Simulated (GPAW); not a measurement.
# ZnPt (P4/mmm) in GPAW: convergence with smearing function

Aim: find how far smearing function must go before the results for ZnPt settle, at r2SCAN. This setting moves, with any that are tied to it; all else stays.

Everything below comes from runs of GPAW 26.7.0. Logs are shortened: lines on timing, memory, paths and dates and some standing lists are left out, and cuts for length are marked. The log counts tension as positive stress, the text compression.

### Step 1. The structure

The structure is tetragonal, space group P4/mmm (No. 123). The conventional cell has a = 2.864 Å, b = 2.864 Å, c = 3.510 Å, α = 90.00°, β = 90.00°, γ = 90.00°. Around Pt (site symmetry 4/mmm) lie 8 Zn at 2.68 Å and 4 Pt at 2.86 Å. Zn (site symmetry 4/mmm) is surrounded by 8 Pt at 2.68 Å and 4 Zn at 2.86 Å.

### Step 2. With smearing function fermi-dirac

Input file run.py:

```python
from ase import Atoms
from ase.dft.bandgap import bandgap
from ase.io import write
from ase.units import GPa
from gpaw import GPAW, PW

atoms = Atoms(['Pt', 'Zn'],
              cell=[[2.864, 0.0, 0.0],
                    [0.0, 2.864, 0.0],
                    [0.0, 0.0, 3.51]],
              scaled_positions=[[0.0, 0.0, 0.0],
                                [0.5, 0.5, 0.5]],
              pbc=True)

calc = GPAW(mode=PW(600),
            xc='MGGA_X_R2SCAN+MGGA_C_R2SCAN',
            kpts={'size': (7, 7, 6), 'gamma': True},
            occupations={'name': 'fermi-dirac', 'width': 0.1},
            nbands=25,
            convergence={'density': 1e-05, 'energy': 1e-05},
            maxiter=100,
            txt='gpaw.txt')
atoms.calc = calc
energy = atoms.get_potential_energy()
forces = atoms.get_forces()
stress = atoms.get_stress()
calc.write('gs.gpw')
write('result.traj', atoms)
print(f'Energy: {energy:.6f} eV')
print('Forces (eV/A):')
print(forces.round(4))
print('Stress (GPa):', (stress / GPa).round(3))
print('Fermi level:', round(calc.get_fermi_level(), 4), 'eV')
print(f'Gap: {bandgap(calc)[0]:.4f} eV, direct: {bandgap(calc, direct=True)[0]:.4f} eV')
```

Potentials or basis: GPAW PAW data sets (gpaw-data 1.2.1), pw.

On the command line:

```console
$ OMP_NUM_THREADS=1 python run.py
```

gpaw.txt:

```text
__  _  _
 | _ |_)|_||  |
 |__||  | ||/\| - 26.7.0

Input parameters:
  mode=PW(ecut=600.0),
  convergence={'density': 1e-05, 'energy': 1e-05},
  kpts=MonkhorstPack(size=(7, 7, 6), gamma=True),
  maxiter=100,
  nbands=25,
  occupations=Occupations(name='fermi-dirac', width=0.1),
  xc=XC(name='MGGA_X_R2SCAN+MGGA_C_R2SCAN')

Diagonalizing LCAO Hamiltonian
Converting LCAO to pw mode
   .------.
  /|      |
 * |      |
 | | Zn   |
 | .------.
 |/      /
 Pt-----*

Atoms  # Å, Bohr magnetons
|   | symbol |        x |        y |        z |    initial magnetic moments |
|---|--------|----------|----------|----------|-----------------------------|
| 0 |     Pt | 0.000000 | 0.000000 | 0.000000 | ( 0.0000,  0.0000,  0.0000) |
| 1 |     Zn | 1.432000 | 1.432000 | 1.755000 | ( 0.0000,  0.0000,  0.0000) |

Unit cell  # Å
| periodic |        x |        y |        z |  lengths |    angles |
|----------|----------|----------|----------|----------|-----------|
|      yes | 2.864000 | 0.000000 | 0.000000 | 2.864000 | 90.000000 |
|      yes | 0.000000 | 2.864000 | 0.000000 | 2.864000 | 90.000000 |
|      yes | 0.000000 | 0.000000 | 3.510000 | 3.510000 | 90.000000 |

Number of symmetries: 16
Symmetry operations  # r_c * U_cc + t_c -> r_c
|    | kind |            matrix            |
|----|------|------------------------------|
|  0 |  E   |  1, 0, 0,  0, 1, 0,  0, 0, 1 |
|  1 |  σ   |  1, 0, 0,  0, 1, 0,  0, 0,-1 |
|  2 |  σ   |  1, 0, 0,  0,-1, 0,  0, 0, 1 |
|  3 |  C2  |  1, 0, 0,  0,-1, 0,  0, 0,-1 |
|  4 |  σ   |  0, 1, 0,  1, 0, 0,  0, 0, 1 |
|  5 |  C2  |  0, 1, 0,  1, 0, 0,  0, 0,-1 |
|  6 |  C4  |  0, 1, 0, -1, 0, 0,  0, 0, 1 |
|  7 |  S4  |  0, 1, 0, -1, 0, 0,  0, 0,-1 |
|  8 |  C4  |  0,-1, 0,  1, 0, 0,  0, 0, 1 |
|  9 |  S4  |  0,-1, 0,  1, 0, 0,  0, 0,-1 |
| 10 |  σ   |  0,-1, 0, -1, 0, 0,  0, 0, 1 |
| 11 |  C2  |  0,-1, 0, -1, 0, 0,  0, 0,-1 |
| 12 |  σ   | -1, 0, 0,  0, 1, 0,  0, 0, 1 |
| 13 |  C2  | -1, 0, 0,  0, 1, 0,  0, 0,-1 |
| 14 |  C2  | -1, 0, 0,  0,-1, 0,  0, 0, 1 |
| 15 |  i   | -1, 0, 0,  0,-1, 0,  0, 0,-1 |
[... 94 lines left out ...]
    |    d |        |      17.070 |    1.180 |

    Using partial waves for Zn as LCAO basis

Reference energy: -549236.689420  # eV

eigensolver:
  PPCG
  Converge bands: occupied
  niter=2

density mixing:
  MSR1-Mixer
  Pratt-step length: 0.05
  Maximum mixing coefficient: 0.75
  Old densities: 10
  SVD Regularization: 0.005
  Good broyden scale: 1.0
  Trust region scale: 1.0
  Backstep threshold: 4.0
  History deletion threshold: 6.0
  Fourier metric: weight=20.0, sigma=0.015

occupation numbers:
  Fermi-Dirac:
    width: 0.1000  # eV

poisson solver:
  ecut: 4800.0  # eV

xc functional:
  name: MGGA_X_R2SCAN+MGGA_C_R2SCAN with 2 nearest neighbor stencil

convergence criteria:
[... 6 lines left out ...]
|iter     | |      energy | eigst |  dens |
|---------|-|-------------|-------|-------|
|iter:   1| |  -34.948948 | +0.27 |       |
|iter:   2| |  -31.064238 | -1.18 | -1.35 |
|iter:   3| |  -31.055176 | -2.47 | -1.47 |
|iter:   4| |  -31.051813 | -2.32 | -1.58 |
|iter:   5| |  -31.065457 | -2.63 | -1.82 |
|iter:   6| |  -31.069603 | -3.62 | -2.46 |
|iter:   7| |  -31.070042 | -3.92 | -2.64 |
|iter:   8| |  -31.069977 | -5.73 | -3.10 |
|iter:   9| |  -31.069929c| -6.27 | -3.25 |
|iter:  10| |  -31.069925c| -6.26 | -3.64 |
|iter:  11| |  -31.069925c| -6.98 | -4.23 |
|iter:  12| |  -31.069924c| -7.67c| -5.28c|

Converged in 12 steps
Energy contributions relative to reference atoms: (reference = -549236.689420)

Energy contributions:
  Kinetic:          14.570335
  Coulomb:         -12.581018
  Zero:             -0.569116
  External:          0.000000
  Xc:              -32.481705
  Entropy:          -0.016840
  Spinorbit:         0.000000
  ----------------------------
  Free energy:     -31.078344
  Extrapolated:    -31.069924

dipole moment: (-9.718286, -9.718286, -11.910329)  # |e|*Ang

Fermi level: 9.586
Eigenvalues  # (at kpt = [0.000, 0.000, 0.000])
| band index |      eig [eV] | occ [0-2] |
|------------|---------------|-----------|
|          0 |       -44.479 |     2.000 |
|        ... |               |           |
|          6 |         2.342 |     2.000 |
|          7 |         2.342 |     2.000 |
|          8 |         2.563 |     2.000 |
|          9 |         4.819 |     2.000 |
|         10 |         5.382 |     2.000 |
|         11 |         7.913 |     2.000 |
[... 8 lines left out ...]
|         20 |        28.084 |     0.000 |
|         21 |        31.180 |     0.000 |
|        ... |               |           |
|         24 |        37.391 |     0.000 |

No gap
No difference between direct/indirect transitions

Forces  # eV/Ang
|        x |       y |       z |
|----------|---------|---------|
| -0.00000 | 0.00000 | 0.00000 |  # Pt   0
|  0.00000 | 0.00000 | 0.00000 |  # Zn   1

Stress tensor  # eV/Ang^3
|        x |        y |        z |
|----------|----------|----------|
| 0.007683 | 0.000000 | 0.000000 |
| 0.000000 | 0.007683 | 0.000000 |
| 0.000000 | 0.000000 | 0.018246 |

# Writing to gs.gpw (mode='')
```

stdout:

```text
Energy: -31.069924 eV
Forces (eV/A):
[[-0.  0.  0.]
 [ 0.  0.  0.]]
Stress (GPa): [1.231 1.231 2.923 0.    0.    0.   ]
Fermi level: 9.5859 eV
Gap: 0.0000 eV, direct: 0.0000 eV
```

It took 68 s on 1 thread of Arm Neoverse V1, shared host; peak memory 0.33 GiB.

What came out:

| Quantity | Value |
| --- | --- |
| Free energy | -31.0783 eV |
| Pressure | -1.8 GPa |
| Band gap on the k mesh | none (metal or under the smearing width) |

### Step 3. With smearing function gaussian

run.py, as its differences from that of step 2:

```diff
@@ -17,3 +17,3 @@
             kpts={'size': (7, 7, 6), 'gamma': True},
-            occupations={'name': 'fermi-dirac', 'width': 0.1},
+            occupations={'name': 'methfessel-paxton', 'order': 0, 'width': 0.1},
             nbands=25,
```

Potentials or basis: GPAW PAW data sets (gpaw-data 1.2.1), pw.

On the command line:

```console
$ OMP_NUM_THREADS=1 python run.py
```

It took 63 s on 1 thread of Arm Neoverse V1, shared host; peak memory 0.33 GiB.

The run converged. Its results:

- Free energy: -31.0706 eV
- Pressure: -1.9 GPa
- Band gap on the k mesh: none (metal or under the smearing width)

### Step 4. With smearing function marzari-vanderbilt

run.py, as its differences from that of step 3:

```diff
@@ -17,3 +17,3 @@
             kpts={'size': (7, 7, 6), 'gamma': True},
-            occupations={'name': 'methfessel-paxton', 'order': 0, 'width': 0.1},
+            occupations={'name': 'marzari-vanderbilt', 'width': 0.1},
             nbands=25,
```

On the command line:

```console
$ OMP_NUM_THREADS=1 python run.py
```

It took 66 s on 1 thread of Arm Neoverse V1, shared host; peak memory 0.33 GiB.

Results (log left out):

| Property | Result |
| --- | --- |
| Free energy | -31.0691 eV |
| Pressure | -1.9 GPa |
| Band gap on the k mesh | none (metal or under the smearing width) |

### Step 5. With smearing function methfessel-paxton

run.py, as its differences from that of step 4:

```diff
@@ -17,3 +17,3 @@
             kpts={'size': (7, 7, 6), 'gamma': True},
-            occupations={'name': 'marzari-vanderbilt', 'width': 0.1},
+            occupations={'name': 'methfessel-paxton', 'width': 0.1, 'order': 1},
             nbands=25,
```

On the command line:

```console
$ OMP_NUM_THREADS=1 python run.py
```

It took 65 s on 1 thread of Arm Neoverse V1, shared host; peak memory 0.33 GiB.

The run converged. Its results:

| Property | Result |
| --- | --- |
| Free energy | -31.0690 eV |
| Pressure | -1.9 GPa |
| Band gap on the k mesh | none (metal or under the smearing width) |

### Step 6. With smearing function tetrahedron-method

run.py, as its differences from that of step 5:

```diff
@@ -17,3 +17,3 @@
             kpts={'size': (7, 7, 6), 'gamma': True},
-            occupations={'name': 'methfessel-paxton', 'width': 0.1, 'order': 1},
+            occupations={'name': 'tetrahedron-method'},
             nbands=25,
```

Potentials or basis: GPAW PAW data sets (gpaw-data 1.2.1), pw.

On the command line:

```console
$ OMP_NUM_THREADS=1 python run.py
```

Run time: 65 s. Hardware: 1 thread of Arm Neoverse V1, shared host; peak memory 0.33 GiB.

It converged, with:

| Quantity | Value |
| --- | --- |
| Free energy | -30.9156 eV |
| Pressure | -1.0 GPa |
| Band gap on the k mesh | none (metal or under the smearing width) |

### Step 7. With smearing function improved-tetrahedron-method

run.py, as its differences from that of step 6:

```diff
@@ -17,3 +17,3 @@
             kpts={'size': (7, 7, 6), 'gamma': True},
-            occupations={'name': 'tetrahedron-method'},
+            occupations={'name': 'improved-tetrahedron-method'},
             nbands=25,
```

On the command line:

```console
$ OMP_NUM_THREADS=1 python run.py
```

Wall time 63 s (1 thread of Arm Neoverse V1, shared host); peak memory 0.33 GiB.

Results (log left out):

| Quantity | Value |
| --- | --- |
| Free energy | -31.0740 eV |
| Pressure | -1.8 GPa |
| Band gap on the k mesh | none (metal or under the smearing width) |

### Step 8. Summary

```tsv
smearing function	energy less the tightest run, at zero smearing (meV/atom)	pressure (GPa)	SCF cycles	CPU time (s)	peak memory (GiB)
fermi-dirac	2.05	-1.80	12	67	0.33
gaussian	2.53	-1.90	12	63	0.33
marzari-vanderbilt	2.46	-1.91	12	66	0.33
methfessel-paxton	2.66	-1.93	12	65	0.33
tetrahedron-method	79.20	-0.98	12	65	0.33
improved-tetrahedron-method	0.00	-1.77	12	63	0.33
```

Not settled before the last step: the energy (to 1 meV/atom), the pressure (to 0.1 GPa). Narrower smearing needs a denser k mesh, so at a fixed mesh the narrowest width isn't the most accurate. The tightest run that finished is the yardstick and may itself not be fully converged.

Caveats: the PAW data sets were made with another functional, which shifts forces and pressure a little.
